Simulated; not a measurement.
# Two inputs for CeW2O8

Cell: a Materials Project structure (computed, not necessarily an observed phase).

Space group C2/c (No. 15); a = 12.1485, b = 8.2971, c = 7.9140 Å, β = 122.38°.

| site | Wyckoff | site symmetry | x | y | z |
| --- | --- | --- | --- | --- | --- |
| Ce | 4e | 2 | 0.5000 | 0.4651 | 0.2500 |
| W | 8f | 1 | 0.2838 | 0.7773 | 0.2317 |
| O7 | 8f | 1 | 0.3678 | 0.9583 | 0.3247 |
| O8 | 8f | 1 | 0.4011 | 0.6207 | 0.4151 |
| O9 | 8f | 1 | 0.3451 | 0.2946 | 0.2140 |
| O10 | 8f | 1 | 0.3441 | 0.6681 | 0.0593 |

One atom of each set is listed; the run and its k-mesh use a cell of 22 atoms with edges of 7.36, 7.36, 7.91 Å.

Reference run. All values are calculated (DFT, PBE, plane waves and PAW, scalar-relativistic, 420 eV cutoff, Γ-centred 3×3×3 k-points, Fermi–Dirac smearing 0.02 eV), not measured.

Q: The input is changed as follows: `hamiltonian.dispersion`: not typed → d3bj. What happens to V_zz (10²¹ V/m²) and η?

A: 

```
site  V_zz reference  η reference  V_zz changed  η changed
  Ce           -6.71         0.28         -6.71       0.28
   W            26.7         0.90          26.7       0.90
  O7            1.18         0.84          1.18       0.84
  O8           -3.39         0.90         -3.39       0.90
  O9           -3.43         0.16         -3.43       0.16
 O10           -3.36         0.91         -3.36       0.91
```

All printed values agree. The dispersion term depends on the positions alone and leaves the density as it is. SCF iterations: 12 and 12. New warnings: dispersion switch in reach.

On the reference run: At this cell the principal stresses reach 5 GPa in size with PBE, which can matter for small gradients. The largest force is 1.5 eV/Å, so the atoms aren't at the calculated equilibrium and relaxing them would move these values. Without spin–orbit coupling the gradients at and beside Ce and W can be off by some per cent, at some sites by more.

Of two timed runs behind this (inputs of 22 atoms), the shorter took 54 s of wall time and the longer 62 s, on one thread of AMD EPYC 7R43 (Zen 3). Launch command: `dft run input.yaml --threads 1 --pin off --max-ram 2560MiB --backend cpu --events-out ev --progress --plain --runs-dir out`. The hosts were shared, and the program was a development build.
